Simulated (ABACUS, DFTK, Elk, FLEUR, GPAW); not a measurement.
Equation of state of LiCl under PBEsol

The structure is cubic, space group Fm-3m (No. 225). The conventional cell has a = 5.130 Å, b = 5.130 Å, c = 5.130 Å, α = 90.00°, β = 90.00°, γ = 90.00°. Cl (site symmetry m-3m) is surrounded by 6 Li at 2.56 Å. Li (site symmetry m-3m) is surrounded by 6 Cl at 2.56 Å.

The cell was scaled at fixed shape and fractions and run with ABACUS, PseudoDojo NC SR 0.4.1 PBEsol standard, plane waves, cutoff 1007 eV; PBEsol, k mesh 9 × 9 × 9 on the cell of 2 atoms, fermi-dirac occupations of 0.05 eV, no spin polarisation, no spin-orbit coupling. Energies are those that the program minimises, any entropy of the smearing included.

| V (Å³/atom) | energy over the lowest row (meV/atom) |
| --- | --- |
| 15.8589 | 0.938 |
| 16.1963 | 0.000 |
| 16.5337 | 0.617 |
| 16.8712 | 2.626 |
| 17.2086 | ? |
| 17.5460 | 10.243 |
| 17.8834 | 15.605 |

Question: Fit the third-order Birch-Murnaghan form, give V0, B0 and B′, and predict the energy left open.

Answer: With y = (V0/V)^(2/3), E = E0 + (9 V0 B0/16) [(y - 1)³ B′ + (y - 1)² (6 - 4y)]. Least squares through the rows shown give V0 = 16.2250 Å³/atom, E0 = -0.005 meV, B0 = 35.13 GPa (1 eV/Å³ = 160.218 GPa) and B′ = 4.37, with a largest miss of 0.001 meV. At V = 17.2086 the form with these constants gives 5.878 meV; the run gave 5.879 meV an atom. Other set-ups at this level, from all their volumes (Å³/atom, GPa): DFTK, PseudoDojo SR PBEsol 0.4.1 standard (PBEsol): V0 16.225, B0 35.13; Elk, all-electron APW+lo, large basis: V0 16.228, B0 35.04; FLEUR, all-electron, FLAPW: V0 16.225, B0 35.06; GPAW, PAW data sets generated for this functional: V0 16.287, B0 34.96.

Wall times with 2 atoms in the input: PBEsol equation of state in GPAW, 42 s on one thread, on Arm Neoverse V2 or Intel Xeon 6975P-C (Granite Rapids). The hosts were shared, so the times are rough.
